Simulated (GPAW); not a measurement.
# CdO (Monteponite) (Fm-3m) in GPAW: a series of runs

The runs below take CdO (Monteponite) through equation of state, band structure, with PBE, LDA, M06-L, revTPSS.

Everything below comes from runs of GPAW 26.7.0. Logs are shortened: lines on timing, memory, paths and dates and some standing lists are left out, and cuts for length are marked. The log counts tension as positive stress, the text compression.

## Step 1: Starting point

Symmetry: Fm-3m, No. 225, cubic system. Conventional cell: a = 4.699 Å, b = 4.699 Å, c = 4.699 Å, α = 90.00°, β = 90.00°, γ = 90.00°. Cd (site symmetry m-3m) is surrounded by 6 O at 2.35 Å. O (site symmetry m-3m) is surrounded by 6 Cd at 2.35 Å.

## Step 2: Equation of state, PBE

run.py reads:

```python
from ase.eos import EquationOfState
from ase.io import Trajectory, read
from ase.units import GPa
from gpaw import GPAW

atoms = read('POSCAR')

traj = Trajectory('eos.traj', 'w')
volumes, energies = [], []
for x in [0.94, 0.96, 0.98, 1.0, 1.02, 1.04, 1.06]:
    a = atoms.copy()
    a.set_cell(atoms.cell * x**(1 / 3), scale_atoms=True)
    calc = GPAW(mode='lcao',
                h=0.18,
                basis='dz(dzp)',
                xc='PBE',
                kpts={'size': (8, 8, 8), 'gamma': True},
                occupations={'name': 'fermi-dirac', 'width': 0.05},
                convergence={'density': 1e-05, 'energy': 1e-05},
                maxiter=150,
                txt=f'eos-{x:.2f}.txt')
    a.calc = calc
    energies.append(a.get_potential_energy(force_consistent=True))
    volumes.append(a.get_volume())
    calc.write(f'eos-{x:.2f}.gpw')
    traj.write(a)
    print(f'{x:.2f} {volumes[-1]:10.4f} A^3 {energies[-1]:14.6f} eV', flush=True)

v0, e0, B = EquationOfState(volumes, energies, eos='birchmurnaghan').fit()
print(f'V0 = {v0:.4f} A^3, E0 = {e0:.6f} eV, B0 = {B / GPa:.2f} GPa')
```

POSCAR reads:

```
CdO
1.0
    0.0000000000      2.3495000000      2.3495000000
    2.3495000000      0.0000000000      2.3495000000
    2.3495000000      2.3495000000      0.0000000000
Cd O
1 1
Direct
    0.0000000000      0.0000000000      0.0000000000
    0.5000000000      0.5000000000      0.5000000000
```

Potentials or basis: GPAW PAW data sets (gpaw-data 1.2.1), lcao:dz(dzp).

Started as:

```bash
$ OMP_NUM_THREADS=1 python run.py
```

Output:

```text
__  _  _
 | _ |_)|_||  |
 |__||  | ||/\| - 26.7.0

Input parameters:
  mode=LCAO(),
  basis={'default': 'dz(dzp)'},
  convergence={'density': 1e-05, 'energy': 1e-05},
  h=0.18,
  kpts=MonkhorstPack(size=(8, 8, 8), gamma=True),
  maxiter=150,
  occupations=Occupations(name='fermi-dirac', width=0.05),
  xc=XC(name='PBE')

              O

       Cd

Atoms  # Å, Bohr magnetons
|   | symbol |        x |        y |        z |    initial magnetic moments |
|---|--------|----------|----------|----------|-----------------------------|
| 0 |     Cd | 0.000000 | 0.000000 | 0.000000 | ( 0.0000,  0.0000,  0.0000) |
| 1 |      O | 2.301538 | 2.301538 | 2.301538 | ( 0.0000,  0.0000,  0.0000) |

Unit cell  # Å
| periodic |        x |        y |        z |  lengths |    angles |
|----------|----------|----------|----------|----------|-----------|
|      yes | 0.000000 | 2.301538 | 2.301538 | 3.254866 | 60.000000 |
|      yes | 2.301538 | 0.000000 | 2.301538 | 3.254866 | 60.000000 |
|      yes | 2.301538 | 2.301538 | 0.000000 | 3.254866 | 60.000000 |

Number of symmetries: 48
Symmetry operations  # r_c * U_cc + t_c -> r_c
|    | kind |            matrix            |
|----|------|------------------------------|
|  0 |  σ   |  1, 0, 0,  1, 0,-1,  1,-1, 0 |
|  1 |  C2  |  1, 0, 0,  1,-1, 0,  1, 0,-1 |
|  2 |  E   |  1, 0, 0,  0, 1, 0,  0, 0, 1 |
|  3 |  σ   |  1, 0, 0,  0, 0, 1,  0, 1, 0 |
|  4 |  C4  |  1, 0,-1,  1, 0, 0,  1,-1, 0 |
|  5 |  S6  |  1, 0,-1,  1,-1, 0,  1, 0, 0 |
|  6 |  σ   |  1, 0,-1,  0, 1,-1,  0, 0,-1 |
|  7 |  C3  |  1, 0,-1,  0, 0,-1,  0, 1,-1 |
|  8 |  S6  |  1,-1, 0,  1, 0, 0,  1, 0,-1 |
|  9 |  C4  |  1,-1, 0,  1, 0,-1,  1, 0, 0 |
| 10 |  C3  |  1,-1, 0,  0,-1, 1,  0,-1, 0 |
| 11 |  σ   |  1,-1, 0,  0,-1, 0,  0,-1, 1 |
| 12 |  σ   |  0, 1, 0,  1, 0, 0,  0, 0, 1 |
| 13 |  C4  |  0, 1, 0,  0, 1,-1, -1, 1, 0 |
| 14 |  C3  |  0, 1, 0,  0, 0, 1,  1, 0, 0 |
| 15 |  S6  |  0, 1, 0, -1, 1, 0,  0, 1,-1 |
| 16 |  C2  |  0, 1,-1,  1, 0,-1,  0, 0,-1 |
[... 17 lines left out ...]
| 34 |  S4  |  0,-1, 0,  0,-1, 1,  1,-1, 0 |
| 35 |  C2  |  0,-1, 0, -1, 0, 0,  0, 0,-1 |
| 36 |  C2  | -1, 1, 0,  0, 1, 0,  0, 1,-1 |
| 37 |  S6  | -1, 1, 0,  0, 1,-1,  0, 1, 0 |
| 38 |  S4  | -1, 1, 0, -1, 0, 1, -1, 0, 0 |
| 39 |  C3  | -1, 1, 0, -1, 0, 0, -1, 0, 1 |
| 40 |  S6  | -1, 0, 1,  0, 0, 1,  0,-1, 1 |
| 41 |  C2  | -1, 0, 1,  0,-1, 1,  0, 0, 1 |
| 42 |  C3  | -1, 0, 1, -1, 1, 0, -1, 0, 0 |
| 43 |  S4  | -1, 0, 1, -1, 0, 0, -1, 1, 0 |
| 44 |  C2  | -1, 0, 0,  0, 0,-1,  0,-1, 0 |
| 45 |  i   | -1, 0, 0,  0,-1, 0,  0, 0,-1 |
| 46 |  σ   | -1, 0, 0, -1, 1, 0, -1, 0, 1 |
| 47 |  C2  | -1, 0, 0, -1, 0, 1, -1, 1, 0 |

BZ-sampling:
  Number of BZ points: 512
  Number of IBZ points: 29

  Monkhorst-Pack size: [8, 8, 8]
  Monkhorst-Pack shift: [0.0625, 0.0625, 0.0625]

K-points  # in reciprocal-cell coordinates
|     |                                coordinates |     weight |
|-----|--------------------------------------------|------------|
|   0 | (  0.00000000,   0.00000000,   0.00000000) | 0.00195312 |
|   1 | (  0.12500000,   0.12500000,   0.00000000) | 0.01171875 |
|   2 | (  0.12500000,   0.12500000,   0.12500000) | 0.01562500 |
|   3 | (  0.25000000,   0.12500000,   0.12500000) | 0.02343750 |
|   4 | (  0.25000000,   0.25000000,   0.00000000) | 0.01171875 |
|   5 | (  0.25000000,   0.25000000,   0.12500000) | 0.04687500 |
|   6 | (  0.25000000,   0.25000000,   0.25000000) | 0.01562500 |
|   7 | (  0.37500000,   0.25000000,  -0.37500000) | 0.04687500 |
|   8 | (  0.37500000,   0.25000000,   0.12500000) | 0.04687500 |
|   9 | (  0.37500000,   0.25000000,   0.25000000) | 0.04687500 |
| ... |                                            |            |
|  28 | (  0.50000000,   0.50000000,   0.50000000) | 0.00781250 |

basis functions: 26
Spin-components: 1 (collinear spins)
Bands:           13
Projectors:      11
Spin-degeneracy: 2
Datatype:        <class 'complex'>

Parallelization:
  kpt:    1
  domain: 1
  band:   1

Density:
  Valence electrons: 18.0
  Components: 1
  Grid points: [16 16 16]
  Charge: 0.0  # |e|

Potential:
  Grid points: [16 16 16]

species:
  Cd:
    name:    Cadmium
    Z:       48.0
    valence: 12
    core:    36
    charge:  0.0  # [|e|]
    compensation charges:
      type: gauss
      rc: 0.38  # [Å]
      lmax: 2
    cutoffs:
      filter: 2.12  # [Å]
      core: 2.62  # [Å]
    projectors
    | kind |    occ | energy [eV] | rcut [Å] |
    |------|--------|-------------|----------|
    |   5s |  2.000 |      -5.655 |    1.191 |
    |   5p |  0.000 |      -1.186 |    1.228 |
    |   4d | 10.000 |     -11.739 |    1.164 |
    |    s |        |      21.556 |    1.191 |
    |    p |        |      26.026 |    1.228 |
    |    d |        |      15.473 |    1.164 |

    LCAO basis set for Cd:
      Name: dz(dzp)
      File: <dir>
      Number of radial functions: 6
      Number of spherical harmonics: 18
[... 105 lines left out ...]
| 14 |  C3  |  0, 1, 0,  0, 0, 1,  1, 0, 0 |
| 15 |  S6  |  0, 1, 0, -1, 1, 0,  0, 1,-1 |
| 16 |  C2  |  0, 1,-1,  1, 0,-1,  0, 0,-1 |
[... 17 lines left out ...]
| 34 |  S4  |  0,-1, 0,  0,-1, 1,  1,-1, 0 |
| 35 |  C2  |  0,-1, 0, -1, 0, 0,  0, 0,-1 |
| 36 |  C2  | -1, 1, 0,  0, 1, 0,  0, 1,-1 |
| 37 |  S6  | -1, 1, 0,  0, 1,-1,  0, 1, 0 |
| 38 |  S4  | -1, 1, 0, -1, 0, 1, -1, 0, 0 |
| 39 |  C3  | -1, 1, 0, -1, 0, 0, -1, 0, 1 |
| 40 |  S6  | -1, 0, 1,  0, 0, 1,  0,-1, 1 |
| 41 |  C2  | -1, 0, 1,  0,-1, 1,  0, 0, 1 |
| 42 |  C3  | -1, 0, 1, -1, 1, 0, -1, 0, 0 |
| 43 |  S4  | -1, 0, 1, -1, 0, 0, -1, 1, 0 |
| 44 |  C2  | -1, 0, 0,  0, 0,-1,  0,-1, 0 |
| 45 |  i   | -1, 0, 0,  0,-1, 0,  0, 0,-1 |
| 46 |  σ   | -1, 0, 0, -1, 1, 0, -1, 0, 1 |
| 47 |  C2  | -1, 0, 0, -1, 0, 1, -1, 1, 0 |

BZ-sampling:
  Number of BZ points: 512
  Number of IBZ points: 29

  Monkhorst-Pack size: [8, 8, 8]
  Monkhorst-Pack shift: [0.0625, 0.0625, 0.0625]

K-points  # in reciprocal-cell coordinates
|     |                                coordinates |     weight |
|-----|--------------------------------------------|------------|
|   0 | (  0.00000000,   0.00000000,   0.00000000) | 0.00195312 |
|   1 | (  0.12500000,   0.12500000,   0.00000000) | 0.01171875 |
|   2 | (  0.12500000,   0.12500000,   0.12500000) | 0.01562500 |
|   3 | (  0.25000000,   0.12500000,   0.12500000) | 0.02343750 |
|   4 | (  0.25000000,   0.25000000,   0.00000000) | 0.01171875 |
|   5 | (  0.25000000,   0.25000000,   0.12500000) | 0.04687500 |
|   6 | (  0.25000000,   0.25000000,   0.25000000) | 0.01562500 |
|   7 | (  0.37500000,   0.25000000,  -0.37500000) | 0.04687500 |
|   8 | (  0.37500000,   0.25000000,   0.12500000) | 0.04687500 |
|   9 | (  0.37500000,   0.25000000,   0.25000000) | 0.04687500 |
| ... |                                            |            |
|  28 | (  0.50000000,   0.50000000,   0.50000000) | 0.00781250 |

basis functions: 26
Spin-components: 1 (collinear spins)
Bands:           13
Projectors:      11
Spin-degeneracy: 2
Datatype:        <class 'complex'>

Parallelization:
  kpt:    1
  domain: 1
  band:   1

Density:
  Valence electrons: 18.0
  Components: 1
  Grid points: [16 16 16]
  Charge: 0.0  # |e|

Potential:
  Grid points: [16 16 16]

species:
  Cd:
    name:    Cadmium
    Z:       48.0
    valence: 12
    core:    36
    charge:  0.0  # [|e|]
    compensation charges:
      type: gauss
      rc: 0.38  # [Å]
      lmax: 2
    cutoffs:
      filter: 2.12  # [Å]
      core: 2.62  # [Å]
    projectors
    | kind |    occ | energy [eV] | rcut [Å] |
    |------|--------|-------------|----------|
    |   5s |  2.000 |      -5.655 |    1.191 |
    |   5p |  0.000 |      -1.186 |    1.228 |
    |   4d | 10.000 |     -11.739 |    1.164 |
    |    s |        |      21.556 |    1.191 |
    |    p |        |      26.026 |    1.228 |
    |    d |        |      15.473 |    1.164 |

    LCAO basis set for Cd:
      Name: dz(dzp)
      File: <dir>
      Number of radial functions: 6
      Number of spherical harmonics: 18
        l=0, rc=8.5781 Bohr: 5s-sz confined orbital
        l=1, rc=12.6406 Bohr: 5p-sz confined orbital
        l=2, rc=4.9062 Bohr: 4d-sz confined orbital
        l=0, rc=5.0625 Bohr: 5s-dz split-valence wave
        l=1, rc=7.7188 Bohr: 5p-dz split-valence wave
        l=2, rc=2.9844 Bohr: 4d-dz split-valence wave
      Number of RI-basis functions 0

  O:
    name:    Oxygen
    Z:       8.0
    valence: 6
    core:    2
    charge:  0.0  # [|e|]
    compensation charges:
      type: gauss
      rc: 0.21  # [Å]
      lmax: 2
    cutoffs:
      filter: 1.17  # [Å]
      core: 0.83  # [Å]
    projectors
    | kind |    occ | energy [eV] | rcut [Å] |
    |------|--------|-------------|----------|
    |   2s |  2.000 |     -23.961 |    0.688 |
    |   2p |  4.000 |      -9.029 |    0.598 |
    |    s |        |       3.251 |    0.688 |
    |    p |        |      18.182 |    0.598 |
    |    d |        |       0.000 |    0.619 |

    LCAO basis set for O:
      Name: dz(dzp)
      File: <dir>
      Number of radial functions: 4
      Number of spherical harmonics: 8
        l=0, rc=4.3438 Bohr: 2s-sz confined orbital
        l=1, rc=5.3906 Bohr: 2p-sz confined orbital
        l=0, rc=2.2969 Bohr: 2s-dz split-valence wave
        l=1, rc=2.8906 Bohr: 2p-dz split-valence wave
      Number of RI-basis functions 0

Reference energy: -154213.970638  # eV

eigensolver:
  <gpaw.new.lcao.eigensolver.LCAOEigensolver object>
density mixing:
  MSR1-Mixer
  Pratt-step length: 0.05
  Maximum mixing coefficient: 0.75
  Old densities: 10
  SVD Regularization: 0.005
  Good broyden scale: 1.0
  Trust region scale: 1.0
  Backstep threshold: 4.0
  History deletion threshold: 6.0
  Fourier metric: weight=20.0, sigma=0.015

occupation numbers:
  Fermi-Dirac:
    width: 0.0500  # eV

FastPoissonSolver using
    Stencil: 12*3+1=37 point O(h^6) finite-difference Laplacian
    FFT axes: [np.int64(0), np.int64(1), np.int64(2)]
    FST axes: []

xc functional:
  name: PBE with 2 nearest neighbor stencil
interpolation: tri-quintic # 5. degree polynomial

convergence criteria:
- Maximum integral of absolute [dens]ity change: 1e-05 electrons / valence electron
- Maximum [total energy] change in last 3 cyles: 1e-05 eV / valence electron
- Maximum integral of absolute [eigenst]ate change: 4e-08 eV^2 / valence electron
maximum number of iterations: 150

SCF iterations
|iter     | |      energy | eigst |  dens |
|---------|-|-------------|-------|-------|
|iter:   1| |   -7.904875 |      c|       |
|iter:   2| |   -7.662335 |      c| -1.09 |
|iter:   3| |   -7.093413 |      c| -1.14 |
|iter:   4| |   -7.086747 |      c| -1.60 |
|iter:   5| |   -7.083514 |      c| -1.84 |
|iter:   6| |   -7.083508 |      c| -3.54 |
|iter:   7| |   -7.083509c|      c| -4.26 |
|iter:   8| |   -7.083510c|      c| -4.66 |
|iter:   9| |   -7.083510c|      c| -6.39c|

Converged in 9 steps
Energy contributions relative to reference atoms: (reference = -154213.970638)

Energy contributions:
  Kinetic:          30.624075
  Coulomb:         -25.468545
  Zero:              0.383429
  External:          0.000000
  Xc:              -12.622019
  Entropy:          -0.000901
  Spinorbit:         0.000000
  ----------------------------
  Free energy:      -7.083961
  Extrapolated:     -7.083510

dipole moment: (-14.972460, -14.972460, -14.972460)  # |e|*Ang

Fermi level: 7.485
Eigenvalues  # (at kpt = [0.000, 0.000, 0.000])
| band index |      eig [eV] | occ [0-2] |
|------------|---------------|-----------|
|          0 |       -10.578 |     2.000 |
|        ... |               |           |
|          2 |         0.561 |     2.000 |
|          3 |         0.563 |     2.000 |
|          4 |         0.872 |     2.000 |
|          5 |         0.872 |     2.000 |
|          6 |         5.707 |     2.000 |
|          7 |         5.707 |     2.000 |
|          8 |         5.731 |     2.000 |
|          9 |         7.013 |     2.000 |
|         10 |        26.526 |     0.000 |
|         11 |        26.526 |     0.000 |
|         12 |        26.527 |     0.000 |

No gap
No difference between direct/indirect transitions
# Writing to eos-0.94.gpw (mode='')
```

It took 5.4 min on 1 thread of Arm Neoverse V1, shared host; peak memory 0.29 GiB.

These settings aren't checked as converged: the numbers below hold their error.

What came out:

```
Equilibrium volume                      : 13.29 Å³/atom
Bulk modulus                            : 151 GPa
Pressure derivative of the bulk modulus : 4.3 (rough: it moves with the points fitted)
```

Caveat: the basis of atomic orbitals isn't converged, which shifts pressures, moduli and gaps.

## Step 3: Equation of state, LDA

run.py reads:

```python
import spglib
from ase import Atoms
from ase.eos import EquationOfState
from ase.io import Trajectory, read
from ase.units import GPa
from gpaw import GPAW, PW, setup_paths

setup_paths.insert(0, '.')

atoms = read('CdO.cif')
cell, positions, numbers = spglib.find_primitive(
    (atoms.cell[:], atoms.get_scaled_positions(), atoms.numbers), symprec=1e-4)
atoms = Atoms(numbers, cell=cell, scaled_positions=positions, pbc=True)

traj = Trajectory('eos.traj', 'w')
volumes, energies = [], []
for x in [0.94, 0.96, 0.98, 1.0, 1.02, 1.04, 1.06]:
    a = atoms.copy()
    a.set_cell(atoms.cell * x**(1 / 3), scale_atoms=True)
    calc = GPAW(mode=PW(800),
                xc='LDA',
                kpts={'size': (8, 8, 8), 'gamma': True},
                occupations={'name': 'fermi-dirac', 'width': 0.05},
                setups={'Cd': 'jth', 'O': 'jth'},
                nbands=-9,
                convergence={'density': 1e-05, 'energy': 1e-05},
                maxiter=150,
                txt=f'eos-{x:.2f}.txt')
    a.calc = calc
    energies.append(a.get_potential_energy(force_consistent=True))
    volumes.append(a.get_volume())
    p = -a.get_stress()[:3].mean() / GPa
    calc.write(f'eos-{x:.2f}.gpw')
    traj.write(a)
    print(f'{x:.2f} {volumes[-1]:10.4f} A^3 {energies[-1]:14.6f} eV {p:9.3f} GPa', flush=True)

v0, e0, B = EquationOfState(volumes, energies, eos='birchmurnaghan').fit()
print(f'V0 = {v0:.4f} A^3, E0 = {e0:.6f} eV, B0 = {B / GPa:.2f} GPa')
```

CdO.cif reads:

```cif
data_CdO
_cell_length_a 4.69900000
_cell_length_b 4.69900000
_cell_length_c 4.69900000
_cell_angle_alpha 90.00000000
_cell_angle_beta 90.00000000
_cell_angle_gamma 90.00000000
_space_group_name_H-M_alt 'Fm-3m'
_space_group_name_Hall '-F 4 2 3'
_space_group_IT_number 225
loop_
_space_group_symop_operation_xyz
'x,y,z'
'-x,-y,-z'
'-y,x,z'
'y,-x,-z'
'-x,-y,z'
'x,y,-z'
'y,-x,z'
'-y,x,-z'
'x,-y,-z'
'-x,y,z'
'-y,-x,-z'
'y,x,z'
'-x,y,-z'
'x,-y,z'
'y,x,-z'
'-y,-x,z'
'z,x,y'
'-z,-x,-y'
'z,-y,x'
'-z,y,-x'
'z,-x,-y'
'-z,x,y'
'z,y,-x'
'-z,-y,x'
'-z,x,-y'
'z,-x,y'
'-z,-y,-x'
'z,y,x'
'-z,-x,y'
'z,x,-y'
'-z,y,x'
'z,-y,-x'
'y,z,x'
'-y,-z,-x'
'x,z,-y'
'-x,-z,y'
'-y,z,-x'
'y,-z,x'
'-x,z,y'
'x,-z,-y'
'-y,-z,x'
'y,z,-x'
'-x,-z,-y'
'x,z,y'
'y,-z,-x'
'-y,z,x'
'x,-z,y'
'-x,z,-y'
'x,y+1/2,z+1/2'
'-x,-y+1/2,-z+1/2'
'-y,x+1/2,z+1/2'
'y,-x+1/2,-z+1/2'
[... 63 lines left out ...]
'-z+1/2,y,-x+1/2'
'z+1/2,-x,-y+1/2'
'-z+1/2,x,y+1/2'
'z+1/2,y,-x+1/2'
'-z+1/2,-y,x+1/2'
'-z+1/2,x,-y+1/2'
'z+1/2,-x,y+1/2'
'-z+1/2,-y,-x+1/2'
'z+1/2,y,x+1/2'
'-z+1/2,-x,y+1/2'
'z+1/2,x,-y+1/2'
'-z+1/2,y,x+1/2'
'z+1/2,-y,-x+1/2'
'y+1/2,z,x+1/2'
'-y+1/2,-z,-x+1/2'
'x+1/2,z,-y+1/2'
'-x+1/2,-z,y+1/2'
'-y+1/2,z,-x+1/2'
'y+1/2,-z,x+1/2'
'-x+1/2,z,y+1/2'
'x+1/2,-z,-y+1/2'
'-y+1/2,-z,x+1/2'
'y+1/2,z,-x+1/2'
'-x+1/2,-z,-y+1/2'
'x+1/2,z,y+1/2'
'y+1/2,-z,-x+1/2'
'-y+1/2,z,x+1/2'
'x+1/2,-z,y+1/2'
'-x+1/2,z,-y+1/2'
'x+1/2,y+1/2,z'
'-x+1/2,-y+1/2,-z'
'-y+1/2,x+1/2,z'
'y+1/2,-x+1/2,-z'
'-x+1/2,-y+1/2,z'
'x+1/2,y+1/2,-z'
'y+1/2,-x+1/2,z'
'-y+1/2,x+1/2,-z'
'x+1/2,-y+1/2,-z'
'-x+1/2,y+1/2,z'
'-y+1/2,-x+1/2,-z'
'y+1/2,x+1/2,z'
'-x+1/2,y+1/2,-z'
'x+1/2,-y+1/2,z'
'y+1/2,x+1/2,-z'
'-y+1/2,-x+1/2,z'
'z+1/2,x+1/2,y'
'-z+1/2,-x+1/2,-y'
'z+1/2,-y+1/2,x'
'-z+1/2,y+1/2,-x'
'z+1/2,-x+1/2,-y'
'-z+1/2,x+1/2,y'
'z+1/2,y+1/2,-x'
'-z+1/2,-y+1/2,x'
'-z+1/2,x+1/2,-y'
'z+1/2,-x+1/2,y'
'-z+1/2,-y+1/2,-x'
'z+1/2,y+1/2,x'
'-z+1/2,-x+1/2,y'
'z+1/2,x+1/2,-y'
'-z+1/2,y+1/2,x'
'z+1/2,-y+1/2,-x'
'y+1/2,z+1/2,x'
'-y+1/2,-z+1/2,-x'
'x+1/2,z+1/2,-y'
'-x+1/2,-z+1/2,y'
'-y+1/2,z+1/2,-x'
'y+1/2,-z+1/2,x'
'-x+1/2,z+1/2,y'
'x+1/2,-z+1/2,-y'
'-y+1/2,-z+1/2,x'
'y+1/2,z+1/2,-x'
'-x+1/2,-z+1/2,-y'
'x+1/2,z+1/2,y'
'y+1/2,-z+1/2,-x'
'-y+1/2,z+1/2,x'
'x+1/2,-z+1/2,y'
'-x+1/2,z+1/2,-y'
loop_
_atom_site_label
_atom_site_type_symbol
_atom_site_symmetry_multiplicity
_atom_site_Wyckoff_symbol
_atom_site_fract_x
_atom_site_fract_y
_atom_site_fract_z
_atom_site_occupancy
Cd1 Cd 4 a 0.0000000000 0.0000000000 0.0000000000 1
O1 O 4 b 0.5000000000 0.0000000000 0.0000000000 1
```

Potentials or basis: JTH PAW 2.0, LDA, pw.

Started as:

```bash
$ OMP_NUM_THREADS=1 python run.py
```

Run time: 1.8 min. Hardware: 1 thread of Arm Neoverse V1, shared host; peak memory 0.27 GiB.

Results (log left out):

| Quantity | Value |
| --- | --- |
| Equilibrium volume | 12.44 Å³/atom |
| Bulk modulus | 163 GPa |
| Pressure derivative of the bulk modulus | 4.9 |

Energy against volume, from the lowest point:
```tsv
volume (Å³/atom)	energy (meV/atom)
12.191	2.66
12.451	0.00
12.710	2.84
12.970	10.50
13.229	22.52
13.488	38.30
13.748	57.43
```

Caveat: the program truncates these outside data sets. LDA usually gives volumes a few per cent too small.

(Part 1 of 2 ends here.)
